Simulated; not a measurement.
# TaRu: convergence with k mesh

Crystal: TaRu.

```
Ta Ru
1.0
     1.65412   -2.34161    0.00000
     1.65412    2.34161    0.00000
     0.00000    0.00000    4.16242
Ta Ru
1 1
Direct
  0.50828 0.50940 0.49595
  0.01043 0.97788 0.98616
```

The cell comes from a database or a generator and needn't be the stable form of this composition.

The cell isn't the ideal one: atoms moved at random, drawn with an rms of 0.05 Å.

| Property | Result |
| --- | --- |
| Program | unnamed code |
| Task | convergence study |
| Functional | LDA |
| Potentials or basis | built-in PAW |
| Cutoff | 420 eV (not typed: the program's choice for these potentials) |
| k mesh | 3 × 3 × 2 |
| Occupations | gaussian, width 0.1 eV |
| Spin | no spin polarisation |

These are the settings of the first run; the series varies k mesh, with any setting tied to it.

Hardware: 2 threads of Intel(R) Xeon(R) 6975P-C (Granite Rapids) (shared host).

```
      k mesh  energy less the tightest run, at zero smearing (meV/atom)  pressure (GPa)  largest force (eV/Å)  SCF cycles  CPU time (s)  peak memory (GiB)
   3 × 3 × 2                                                      14.75          -12.32                 0.377           6          0.53               0.33
   4 × 4 × 3                                                       5.75          -13.80                 0.478           7          0.86               0.35
   5 × 5 × 3                                                     -18.46          -13.83                 0.489           7           1.2               0.36
   6 × 6 × 4                                                       2.15          -13.20                 0.462           8           1.9                0.4
   7 × 7 × 5                                                      11.47          -13.29                 0.466           8             3               0.42
   9 × 9 × 6                                                      -8.61          -13.71                 0.474           8           5.5               0.49
 11 × 11 × 7                                                       2.37          -13.57                 0.473           7           9.3               0.59
 13 × 13 × 9                                                      -1.30          -13.58                 0.473           8            18               0.77
16 × 16 × 11                                                       0.00          -13.56                 0.476           8            32                1.1
```

Against the tightest run, the pressure stays within 0.1 GPa from 11 × 11 × 7 on; the largest force stays within 0.005 eV/Å from 9 × 9 × 6 on. Not settled before the last step: the energy (to 1 meV/atom). Meshes of other sizes hit other points, so gaps and Fermi surfaces needn't settle smoothly. The tightest run that finished is the yardstick and may itself not be fully converged.

Caveat, for the tightest run too: the PAW data sets come from PBE, with cores solved anew for the run's functional, which leaves a small shift of forces and pressure. The run has no spin-orbit coupling, so splittings on Ta are missing.
